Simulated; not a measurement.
# SrMoO3 at several levels of theory

One geometry, relaxed with PBE, and single points on it; plane waves with PAW potentials, scalar-relativistic unless the row names spin-orbit coupling. Collinear spin, which adds to the cost, in r2SCAN, PBE+U; no spin polarisation in PBE, LDA. +U rows take U_eff Mo 4.38 eV on the d shells. Meshes are on the primitive cell of 5 atoms. Gaps are the least over mesh and band path; pressure is positive in compression. Smearing is Gaussian, 0.10 eV.

```cif
data_structure
_symmetry_space_group_name_H-M 'Pm-3m'
_symmetry_Int_Tables_number 221
_cell_length_a 3.9967
_cell_length_b 3.9967
_cell_length_c 3.9967
_cell_angle_alpha 90.000
_cell_angle_beta 90.000
_cell_angle_gamma 90.000
_cell_volume 63.84
loop_
_atom_site_label
_atom_site_type_symbol
_atom_site_symmetry_multiplicity
_atom_site_Wyckoff_symbol
_atom_site_fract_x
_atom_site_fract_y
_atom_site_fract_z
_atom_site_occupancy
Sr1 Sr 1 b 0.50000 0.50000 0.50000 1
Mo1 Mo 1 a 0.00000 0.00000 0.00000 1
O1 O 3 d 0.50000 0.00000 0.00000 1
```

```tsv
level	cutoff (eV)	k mesh	gap (eV)	pressure (GPa)	largest moment (μB)	rough cost with bands (core-min)
PBE	420	10×10×10	0	0.0	0.00	0.7
r2SCAN	500	10×10×10	0	-3.4	0.30	1.4
PBE+U	420	10×10×10	0	7.3	1.16	2.7
LDA	420	10×10×10	0	-11.4	0.00	0.7
```

The state reached may not be the lowest one. 

Symmetry holds off the tilts and polar distortions that many cubic perovskites undergo.

Hardware used for the timed runs behind this: 2 threads of AMD EPYC 9B14 (Zen 4). The hosts were shared, and the program was a development build.
